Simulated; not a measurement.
**Sr₂Bi₂Se₃O₂: do the settings matter for the field gradients?**

This input was run with an electronic-structure code:

```yaml
crystal:
  lattice:
    - [9.49954, 0.0, 0.0]
    - [0.0, 4.084794, 0.0]
    - [-7.2911975836, 0.0, 11.287184949]
  atoms:
    - { symbol: Sr, position: [0.10335, 0.9955, 0.89461] }
    - { symbol: Sr, position: [0.89665, 0.4955, 0.60539] }
    - { symbol: Sr, position: [0.89665, 0.0045, 0.10539] }
    - { symbol: Sr, position: [0.10335, 0.5045, 0.39461] }
    - { symbol: Bi, position: [0.63518, 0.0071, 0.69183] }
    - { symbol: Bi, position: [0.36482, 0.5071, 0.80817] }
    - { symbol: Bi, position: [0.36482, 0.9929, 0.30817] }
    - { symbol: Bi, position: [0.63518, 0.4929, 0.19183] }
    - { symbol: Se, position: [0.5, 0.0, 0.0] }
    - { symbol: Se, position: [0.5, 0.5, 0.5] }
    - { symbol: Se, position: [0.20942, 0.004, 0.62571] }
    - { symbol: Se, position: [0.79058, 0.504, 0.87429] }
    - { symbol: Se, position: [0.79058, 0.996, 0.37429] }
    - { symbol: Se, position: [0.20942, 0.496, 0.12571] }
    - { symbol: O, position: [0.1448, 0.021, 0.3138] }
    - { symbol: O, position: [0.8552, 0.521, 0.1862] }
    - { symbol: O, position: [0.8552, 0.979, 0.6862] }
    - { symbol: O, position: [0.1448, 0.479, 0.8138] }
kpoints:
  mp_grid: { grid: [2, 5, 2] }
scf:
  occupations: { method: fermi_dirac, width: 0.01 }
hamiltonian:
  xc: pbe
  pseudopotentials: { kind: paw }
output:
  forces: true
  stress: true
  populations: true
  efg:
    quadrupole_moments_barn: { Sr: 0.305, Bi: -0.516, O: -0.02558 }
    contact_densities: true
```

It converged. Of its output the block on the nuclei alone is shown, without the SCF iterations, energies, forces and stress (one atom of each set):

```
--- PAW observables at the nuclei: V_zz in 10²¹ V/m², potentials from the cell's mean, atoms counted from 1 ---
  atom   1  Sr V_zz =    +6.001392   η = 0.7399   by run symmetry: allowed   C_q = +44.2595 MHz
            electrostatic potential = -5510.743347 V   contact ρ = 401065.753798 e/Å³
  atom   5  Bi V_zz =   -23.184231   η = 0.2027   by run symmetry: allowed   C_q = +289.2656 MHz
            electrostatic potential = -17827.567378 V   contact ρ = 17906607.522505 e/Å³
  atom   9  Se V_zz =   -21.265152   η = 0.4291   by run symmetry: allowed
            electrostatic potential = -4711.881498 V   contact ρ = 262881.268788 e/Å³
  atom  11  Se V_zz =   -15.909144   η = 0.1010   by run symmetry: allowed
            electrostatic potential = -4712.017215 V   contact ρ = 262881.648772 e/Å³
  atom  15  O  V_zz =    +8.634370   η = 0.0378   by run symmetry: allowed   C_q = -5.3405 MHz
            electrostatic potential = -625.286322 V   contact ρ = 2158.412405 e/Å³
```

(1) Can these gradients be trusted, and how do they compare with a run on standard settings?

## Answers

(1) They agree with the standard run. Against the standard input the change is `scf.occupations.width`: 0.02 → 0.01; `kpoints.mp_grid.grid`: [3, 6, 2] → [2, 5, 2]. A site carries the number of its first atom; V_zz in 10²¹ V/m².

```json
{"site": "Sr", "V_zz standard": "5.98", "η standard": "0.76", "V_zz here": "6.00", "η here": "0.74"}
{"site": "Bi", "V_zz standard": "-22.9", "η standard": "0.18", "V_zz here": "-23.2", "η here": "0.20"}
{"site": "Se9", "V_zz standard": "-21.5", "η standard": "0.40", "V_zz here": "-21.3", "η here": "0.43"}
{"site": "Se11", "V_zz standard": "-16.07", "η standard": "0.13", "V_zz here": "-15.91", "η here": "0.10"}
{"site": "O", "V_zz standard": "8.66", "η standard": "0.04", "V_zz here": "8.63", "η here": "0.04"}
```

The largest change of V_zz is on Bi, from -22.9 to -23.2. The whole tensor moves most on Se11, by 0.59 along its most changed direction. In per cent, |V_zz| changes by 0 on Sr, +1 on Bi, -1 on Se, 0 on O (all sites that start above 0.5). The gap of 1.1 eV is far wider than the smearing, so the levels stay full or empty whatever the smearing's form; with a small gap this would fail. SCF iterations: 8 and 8. In the changed run the k-mesh is coarser than the standard one, yet the gradients stay close to the reference.

On the reference run: The largest force is 0.7 eV/Å, so the atoms aren't at the calculated equilibrium and relaxing them would move these values. Spin–orbit coupling is left out, which by the program's warning shifts gradients at and beside heavy atoms such as Bi by some per cent, and by up to a factor of two.

Time and hardware: of two timed runs behind this (inputs of 18 atoms), the shorter took 21 s of wall time and the longer 28 s, on one thread of AMD EPYC 9B45 (Zen 5). Launch command: `dft run input.yaml --threads 1 --pin off --max-ram 3072MiB --backend cpu --events-out ev --progress --plain --runs-dir out`. The hosts were shared, and the program was a development build.
